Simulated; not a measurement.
Runs of the program on MoPt. The structure is hexagonal, space group P-6m2 (No. 187). Conventional cell: a = 2.821 Å, b = 2.821 Å, c = 4.527 Å, α = 90.00°, β = 90.00°, γ = 120.00°. Around Pt (site symmetry -6m2) lie 6 Mo at 2.79 Å and 6 Pt at 2.82 Å. Around Mo (site symmetry -6m2) lie 6 Pt at 2.79 Å and 6 Mo at 2.82 Å. The cell comes from a database or a generator and needn't be the stable form of this composition.

| level | cutoff (eV) | gap on the mesh (eV) | pressure (GPa) |
| --- | --- | --- | --- |
| r2SCAN0 | 500 | none | -12.7 |
| PBEsol | 420 | none | -10.4 |
| LDA | 420 | none | -15.3 |
| r2SCAN | 500 | none | (a) |
| PBE0 | 420 | none | -10.0 |
| HSE06 | 420 | none | -10.0 |

Alike in all rows: task projected density of states; potentials or basis built-in PAW; no spin polarisation; cell as given; k mesh 6 × 6 × 4; smearing fermi-dirac 0.05 eV; the mesh is coarse, so values aren't converged.

Task: Estimate the missing entries.

Result: (a) -6.0.

Caveats: all runs use coarse meshes; the PAW data sets come from PBE, with cores solved anew for the run's functional, which leaves a small shift of forces and pressure; the thresholds are loose for stress (some runs).

A k mesh can miss the band edges, and the runs leave out spin-orbit coupling on Mo, Pt.

A gap of «none» marks a metal or a gap under the smearing width.

Time and hardware: 6 timed runs behind this (inputs of 2 atoms) needed 2.2 to 27 s of wall time each (median 11 s), on 2 threads of Arm Neoverse V2. Launch command: `dft run input.yaml --threads 2 --pin off --max-ram 5632MiB --backend cpu --events-out ev --progress --plain --runs-dir out`. The hosts were shared with other jobs. The program was a development build.
